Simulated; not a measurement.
Runs of the program on TaRu. The structure is cubic, space group Pm-3m (No. 221). Conventional cell: a = 3.187 Å, b = 3.187 Å, c = 3.187 Å, α = 90.00°, β = 90.00°, γ = 90.00°. Ta (site symmetry m-3m) is surrounded by 8 Ru at 2.76 Å. Ru (site symmetry m-3m) has 8 Ta at 2.76 Å as nearest neighbours.

```csv
task,level,cell,smearing,gap on the mesh (eV),pressure (GPa),relaxed volume (Å³/atom)
single point,PBE,as given,gaussian 0.026 eV,none,-2.9,-
relaxation of cell and atoms,PBE+D3(BJ),relaxed,fermi-dirac 0.05 eV,none,0.0,15.59
relaxation of cell and atoms,PBE+D4,relaxed,fermi-dirac 0.05 eV,none,0.0,(a)
relaxation of cell and atoms,PBEsol+D3(BJ),relaxed,fermi-dirac 0.05 eV,none,0.0,15.11
```

Alike in all rows: potentials or basis built-in PAW; no spin polarisation; k mesh 8 × 8 × 8; cutoff (eV) 420.

Question: Fill in the values left out.

Answer: (a) 15.75.

Caveats: the plane-wave basis is chosen anew once the cell has moved, so the energies of steps on either side of that aren't comparable (some runs); pairwise dispersion overbinds metals, which lowers pressure and volume (some runs); the PAW data sets come from PBE, with cores solved anew for the run's functional, which leaves a small shift of forces and pressure (some runs).

A k mesh can miss the band edges, and the runs leave out spin-orbit coupling on Ru, Ta.

A gap of «none» marks a metal or a gap under the smearing width.

Wall-clock times with 2 atoms in the input: PBE single point, 1.1 s; PBE+D3(BJ) cell relaxation, 3.9 s; PBEsol+D3(BJ) cell relaxation, 3.9 s; PBE+D4 cell relaxation, 4.2 s. They ran on 2 threads of AMD EPYC 7R13 (Zen 3). Each time covers all that its run computed. The hosts were shared, so the times are rough. The program was a development build.
